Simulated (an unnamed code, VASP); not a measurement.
## Fe3Ge: VASP beside the unnamed code

```
Ge Fe
1.0
     3.66050    0.00000    0.00000
     0.00000    3.66050    0.00000
     0.00000    0.00000    3.66050
Ge Fe
1 3
Direct
  0.00000 0.00000 0.00000
  0.50000 0.00000 0.50000
  0.50000 0.50000 0.00000
  0.00000 0.50000 0.50000
```

The cell comes from a database or a generator and needn't be the stable form of this composition.

Alike in both runs: task single point; functional PBEsol; k mesh 7 × 7 × 7; occupations fermi-dirac, width 0.05 eV; collinear spin.

```csv
,VASP,unnamed code
version,VASP 6.6.1,unnamed code
potentials or method,"VASP PAW PBE potentials, release 64 (Ge_d, Fe), cutoff 520 eV","all-electron LAPW, scalar-relativistic"
```

The unnamed code gave:

| Item | Value |
| --- | --- |
| gap on the k mesh at the Fermi level (eV) | none |
| pressure (GPa) | -11.6 |
| net moment per atom (μB) | 1.60 |
| size of the moment on the site where the two differ most (μB) | 2.22 |

What did VASP give for the same quantities?

gap on the k mesh at the Fermi level (eV): none; pressure (GPa): -11.4; net moment per atom (μB): 1.60; size of the moment on the site where the two differ most (μB): 2.18.

Site moments also hang on the region over which each program counts them. A gap of «none» marks a metal or a gap that the smearing closes. The unnamed code ran all-electron here, so the differences hold the error of VASP's frozen core and of both bases.

Caveats: the PAW data sets were made with another functional, which shifts forces and pressure a little (VASP).

Run times:

|  | VASP | unnamed code |
| --- | --- | --- |
| wall time | not given | 11 s |
| run on | 1 core | 4 threads |
| processor | Intel Xeon Platinum 8488C (Sapphire Rapids) | Arm Neoverse V2 |
| launch command | `mpirun -np 1 vasp_std > vasp.out` | `dft run input.yaml --threads 4 --pin off --max-ram 12288MiB --backend cpu --events-out ev --progress --plain --runs-dir out` |

Each time is that of a single run on a shared host, so it is rough. A run may also have computed things that aren't shown. The unnamed code was a development build.
